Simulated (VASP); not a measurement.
Crystal: Ti2Sn.

```xyz
6
Lattice="4.6530 0.0000 0.0000 -2.3265 4.0296 0.0000 0.0000 0.0000 5.7000" Properties=species:S:1:pos:R:3 pbc="T T T"
Sn    2.3265    1.3432    4.2750
Sn    0.0000    2.6864    1.4250
Ti    0.0000    0.0000    2.8500
Ti    0.0000    0.0000    0.0000
Ti    2.3265    1.3432    1.4250
Ti    0.0000    2.6864    4.2750
```

| Item | Value |
| --- | --- |
| Program | VASP 6.6.1 |
| Task | relaxation of cell and atoms |
| Functional | LDA |
| Potentials or basis | VASP PAW LDA potentials, release 64 (Sn_d, Ti_sv) |
| Cutoff | 600 eV |
| k mesh | 6 × 6 × 4 |
| Occupations | gaussian, width 0.02 eV |
| Spin | no spin polarisation |

At the start: pressure -4.1 GPa; volume 17.81 Å³/atom.

Problem. How do energy, volume and symmetry change on relaxing?

Solution. Over 5 steps the energy falls by 16.9 meV/atom and the volume is 17.18 Å³/atom (-3.5 %); space group P6_3/mmc (No. 194, to 0.05 Å).

Step by step:
| step | energy change (eV) | largest force (eV/Å) | pressure (GPa) | volume (Å³) |
| --- | --- | --- | --- | --- |
| 1 | 0.0000 | 0.0000 | -4.14 | 106.87 |
| 2 | -0.0556 | 0.0000 | 4.59 | 99.87 |
| 3 | -0.0929 | 0.0000 | 0.92 | 102.48 |
| 4 | -0.1002 | 0.0000 | -0.25 | 103.31 |
| 5 | -0.1011 | 0.0000 | 0.03 | 103.10 |

Final structure:
```
CELL_PARAMETERS angstrom
4.64951 0.00000 0.00000
-2.32476 4.02659 0.00000
0.00000 0.00000 5.50677
ATOMIC_POSITIONS crystal
Sn 0.66667 0.33333 0.75000
Sn 0.33333 0.66667 0.25000
Ti 0.00000 0.00000 0.50000
Ti 0.00000 0.00000 0.00000
Ti 0.66667 0.33333 0.25000
Ti 0.33333 0.66667 0.75000
```

Cost: the LDA cell relaxation behind this (6 atoms in its input) took 5.4 min of wall time on 2 MPI ranks of Intel Xeon Platinum 8259CL (Skylake/Cascade Lake). Command: `mpirun -np 2 vasp_std > vasp.out`. The host was shared, so the time is rough.
